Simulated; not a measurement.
Settings and field gradients in TiCl4

Cell: a structure deposited in the COD, taken as it stands.

```cif
data_TiCl4
_symmetry_space_group_name_H-M 'P2_1/c'
_symmetry_Int_Tables_number 14
_cell_length_a 9.6700
_cell_length_b 6.4737
_cell_length_c 9.6820
_cell_angle_alpha 90.000
_cell_angle_beta 102.168
_cell_angle_gamma 90.000
loop_
_atom_site_label
_atom_site_type_symbol
_atom_site_symmetry_multiplicity
_atom_site_Wyckoff_symbol
_atom_site_fract_x
_atom_site_fract_y
_atom_site_fract_z
Ti Ti 4 e 0.2509 0.0767 0.1333
Cl5 Cl 4 e 0.1897 0.3923 0.0765
Cl9 Cl 4 e 0.0772 0.9167 0.1957
Cl13 Cl 4 e 0.3068 0.9203 0.9553
Cl17 Cl 4 e 0.4314 0.0748 0.3089
```

One atom of each set is listed.

Reference run. All values are calculated (DFT, PBE, plane waves and PAW, scalar-relativistic, 420 eV cutoff, Γ-centred 3×5×3 k-points, Fermi–Dirac smearing 0.02 eV), not measured.

It gives V_zz (10²¹ V/m²) Cl17 5.78 (η 0.02), Ti 0.22 (η 0.63), among others. Each of these runs changes the input as listed (caps on SCF iterations aside):

A. hamiltonian.hubbard: not typed → {sites: [{species: Ti, l: d, u_eff: 6.0}], double_counting: fll}; accuracy: not typed → high
B. kpoints.mp_grid.grid: [3, 5, 3] → [2, 2, 2]; hamiltonian.hubbard: not typed → {sites: [{species: Ti, l: d, u_eff: 4.0}], double_counting: amf}

Problem. How does each run end, and how far do the gradients move?

Solution. 

```json
{"run": "A", "Cl17 V_zz (η)": "8.16 (0.01)", "Ti V_zz (η)": "0.24 (0.67)", "largest change of a gradient tensor, all atoms": "2.38", "note": "converged"}
{"run": "B", "Cl17 V_zz (η)": "6.54 (0.02)", "Ti V_zz (η)": "0.23 (0.65)", "largest change of a gradient tensor, all atoms": "0.76", "note": "converged; mesh coarser than the reference's"}
```

Run A moves them most, on Cl17 (V_zz from 5.78 to 8.16); against its own size the tensor moves most on Cl13 among sites above 0.3 (by 2.37, V_zz from 5.72 to 8.09).

Run A changes hamiltonian.hubbard, accuracy together, so the table can't tell their shares apart.

Run B changes kpoints.mp_grid.grid, hamiltonian.hubbard together, so the table can't tell their shares apart.

On the reference run: The largest force is 0.3 eV/Å, so the atoms aren't at the calculated equilibrium and relaxing them would move these values.

Run times: 3 timed runs behind this (inputs of 20 atoms) took 57 s to 2 min of wall time each, on one thread of Arm Neoverse V2. Launch command: `dft run input.yaml --threads 1 --pin off --max-ram 3072MiB --backend cpu --events-out ev --progress --plain --runs-dir out`. The hosts were shared, and the program was a development build.
